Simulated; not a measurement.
Perturbing Na₃MgPCO₇

Base: a COD entry (perhaps calculated rather than measured) whose atoms were relaxed with PBE, the cell held.

```xyz
26
Lattice="5.1560 0.0000 0.0000 0.0000 6.6165 0.0000 -0.0475 0.0000 8.8265" Properties=species:S:1:pos:R:3 pbc="T T T"
Na    3.8482    6.5787    2.3395
Na    1.2604    3.2705    6.4870
Na    1.2604    0.0377    6.4870
Na    3.8482    3.3460    2.3395
Na    3.8903    1.6541    8.1063
Na    1.2182    4.9623    0.7203
Mg    4.0023    4.9623    5.7069
Mg    1.1063    1.6541    3.1196
P     3.6194    1.6541    5.1649
P     1.4892    4.9623    3.6616
C     3.7192    4.9623    8.2691
C     1.3894    1.6541    0.5574
O     4.8946    4.9623    7.7209
O     0.2140    1.6541    1.1056
O     2.6754    4.9623    7.4959
O     2.4332    1.6541    1.3306
O     3.6376    4.9623    0.7253
O     1.4709    1.6541    8.1012
O     3.9857    2.9001    6.0193
O     1.1228    6.2084    2.8072
O     1.1228    3.7163    2.8072
O     3.9857    0.4081    6.0193
O     4.3639    1.6541    3.8100
O     0.7447    4.9623    5.0165
O     3.0255    4.9623    3.9380
O     2.0831    1.6541    4.8885
```

Atoms are numbered from 1 in the order listed; like atoms form one site, named after its first atom.

Computed with an electronic-structure code: DFT, PBE, plane waves and PAW, scalar-relativistic, 420 eV cutoff, Γ-centred 4×3×3 k-points, Fermi–Dirac smearing 0.02 eV.

**Question.** Variant: z stretched by 3 %, ions at fixed fractional positions. What happens to the gradients (10²¹ V/m²)?

**Answer.** 

```csv
site,atoms,V_zz base,η base,V_zz variant,η variant
Na1,"1, 2, 3, 4",-0.95,0.43,-0.81,0.45
Na5,"5, 6",1.74,0.77,1.69,0.64
Mg,"7, 8",0.58,0.13,-0.69,0.87
P,"9, 10",0.29,0.76,0.51,0.26
C,"11, 12",2.52,0.02,2.43,0.08
O13,"13, 14",11.57,0.83,11.72,0.85
O15,"15, 16",11.75,0.75,12.21,0.75
O17,"17, 18",11.74,0.94,12.96,0.79
O19,"19, 20, 21, 22",8.59,0.07,9.04,0.04
O23,"23, 24",8.93,0.09,9.95,0.07
O25,"25, 26",8.69,0.22,8.82,0.23
```

The largest change of V_zz along a kept axis is on O17, from 11.74 to 12.96. In per cent, |V_zz| changes by -15 to -3 on Na, -4 on C, +1 to +11 on O (all sites that start above 0.5, bar those whose gradient vanishes or changes sign or whose main axis turns by over 40°). Where |V_zz| stays above 0.1 and the axes keep their order, η moves most on O17, from 0.94 to 0.79. On Mg, P the largest principal value lies along another axis in the second run, so the two V_zz can't be compared directly.

For the variant: The atoms aren't relaxed in the changed cell (largest force 1.8 eV/Å).

Time and hardware: of two timed runs behind this (inputs of 26 atoms), the shorter took 61 s of wall time and the longer 3.1 min, on one thread of Arm Neoverse V1. Launch command: `dft run input.yaml --threads 1 --pin off --max-ram 3072MiB --backend cpu --events-out ev --progress --plain --runs-dir out`. The hosts were shared with other jobs. The program was a development build.
